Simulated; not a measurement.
Runs of the program on TiAu. It takes space group P-6m2 (No. 187, hexagonal). Conventional cell: a = 2.986 Å, b = 2.986 Å, c = 4.554 Å, α = 90.00°, β = 90.00°, γ = 120.00°. Au (site symmetry -6m2) has 6 Ti at 2.86 Å and 6 Au at 2.99 Å as nearest neighbours. Ti (site symmetry -6m2) is surrounded by 6 Au at 2.86 Å and 6 Ti at 2.99 Å. Measurements of this composition are mostly on another form, of space group No. 51.

```tsv
task	level	potentials or basis	spin	U	k mesh	cutoff (eV)	smearing	gap on the mesh (eV)	pressure (GPa)
band structure	RPBE+D4	all-electron LAPW, relativistic spinors	SOC, no magnetisation	-	7 × 7 × 5	240	methfessel-paxton 0.2 eV	-	-5.0
single point	PBEsol	all-electron LAPW, scalar-relativistic	off	-	10 × 10 × 6	238	gaussian 0.1 eV	none	(a)
band structure	LDA+U	all-electron LAPW, scalar-relativistic	off	Au d U = 6 eV, Ti d U = 8 eV	10 × 10 × 6	237	methfessel-paxton 0.2 eV	-	8.7
single point	RPBE	all-electron LAPW, scalar-relativistic	off	-	10 × 10 × 6	238	gaussian 0.05 eV	none	2.2
```

Alike in all rows: cell as given; basis error allowed 0.001 eV/atom.

Estimate the missing entries.

(a) -7.3.

Caveats: the k mesh is thin for a metal, which can move the energy by tens of meV per atom (some runs); pairwise dispersion overbinds metals, which lowers pressure and volume (some runs); U is the effective U less J, on atomic orbitals that reach past the spheres (some runs); spin-orbit coupling is left out, which moves the levels of the heavy elements (some runs); U without spin polarisation on a metal has little footing (some runs); the U is typed as a test and isn't derived for this compound (some runs).

A k mesh can miss the band edges, and rows without SOC leave out spin-orbit coupling on Au.

A gap of «none» marks a metal or a gap under the smearing width.

Runs at the PBE level aren't shown here.

Wall time of the runs with 2 atoms in the input: PBEsol single point, 34 s; RPBE single point, 37 s; LDA+U band structure, 61 s; RPBE+D4 band structure with spin-orbit coupling, 3 min. They ran on one thread of Arm Neoverse V2. Launch command: `dft run input.yaml --threads 1 --pin off --max-ram 3072MiB --backend cpu --events-out ev --progress --plain --runs-dir out`. Each time covers all that its run computed. The hosts were shared with other jobs. The program was a development build.
